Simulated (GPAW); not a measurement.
Runs of GPAW 26.7.0 on CdO (Monteponite). It takes space group Fm-3m (No. 225, cubic). The conventional cell has a = 4.699 Å, b = 4.699 Å, c = 4.699 Å, α = 90.00°, β = 90.00°, γ = 90.00°. Cd (site symmetry m-3m) is surrounded by 6 O at 2.35 Å. O (site symmetry m-3m) is surrounded by 6 Cd at 2.35 Å. 

```tsv
task	level	potentials or basis	spin	cell	k mesh	smearing	optimizer	fmax	max steps	convergence	band path	gap on the mesh (eV)	pressure (GPa)	relaxed volume (Å³/atom)
single point	PBE	GPAW PAW data sets (gpaw-data 1.2.1), pw	off	as given	10 × 10 × 10	gaussian 0.019 eV	-	-	-	-	-	none	5.5	-
single point	PBE	GPAW PAW data sets (gpaw-data 1.2.1), pw	off	as given	10 × 10 × 10	gaussian 0.023 eV	-	-	-	-	-	none	5.5	-
single point	PBE	GPAW PAW data sets (gpaw-data 1.2.1), pw	off	as given	10 × 10 × 10	gaussian 0.013 eV	-	-	-	-	-	none	5.5	-
single point	PBE	GPAW PAW data sets (gpaw-data 1.2.1), pw	off	as given	10 × 10 × 10	gaussian 0.024 eV	-	-	-	-	-	none	5.5	-
relaxation of cell and atoms	RPBE+D4	the program's PAW data sets (release 1.2.1) made for this functional, pw	off	relaxed	10 × 10 × 10	fermi-dirac 0.05 eV	FIRE	0.01 eV/Å	60	density=1e-05 forces=0.0001	-	none	0.0	13.24
band structure	r2SCAN	GPAW PAW data sets (gpaw-data 1.2.1), pw	off	as given	10 × 10 × 10	fermi-dirac 0.05 eV	-	-	-	-	GXWKGLUWLK,UX	-	0.7	-
relaxation of cell and atoms	PBEsol+D4	PAW data sets generated in the run's folder for this functional, pw	off	relaxed to 1 GPa	10 × 10 × 10	fermi-dirac 0.05 eV	BFGS	0.02 eV/Å	100	density=1e-05 forces=0.0001	-	none	1.2	-
relaxation of cell and atoms	PBEsol+D3(BJ)	PAW data sets generated in the run's folder for this functional, pw	off	relaxed	10 × 10 × 10	fermi-dirac 0.05 eV	FIRE	0.01 eV/Å	40	density=1e-05 forces=0.0001	-	none	-0.1	12.58
single point	PBE	GPAW PAW data sets (gpaw-data 1.2.1), pw	off	as given	10 × 10 × 10	gaussian 0.021 eV	-	-	-	-	-	none	5.5	-
relaxation of cell and atoms	PBE+D3(BJ)	GPAW PAW data sets (gpaw-data 1.2.1), pw	off	relaxed	10 × 10 × 10	fermi-dirac 0.05 eV	BFGS	0.01 eV/Å	40	density=1e-05 forces=0.0001	-	none	0.0	(a)
```

Alike in all rows: cutoff (eV) 800.

Problem. Fill in the values left out.

Solution. (a) 13.15.

Caveats: this crystal is a semiconductor, whose small gap the functional closes, so the metal is an error of the method; the real-space grid changes only in steps as the cell moves (some runs); pairwise dispersion overbinds metals, which lowers pressure and volume (some runs); the PAW data sets were made with another functional, which shifts forces and pressure a little (some runs).

A k mesh can miss the band edges, and the runs leave out spin-orbit coupling on Cd.

A gap of «none» marks a metal or a gap under the smearing width.

Wall times with 2 atoms in the input: PBE single point (5 runs), 27 to 28 s each; PBE+D3(BJ) cell relaxation, 73 s; PBEsol+D4 cell relaxation, 2.6 min; r2SCAN band structure, 3.2 min; PBEsol+D3(BJ) cell relaxation, 4.4 min; RPBE+D4 cell relaxation, 9.8 min. They ran on one thread of Arm Neoverse V1. Each time covers all that its run computed. The hosts were shared, so the times are rough.
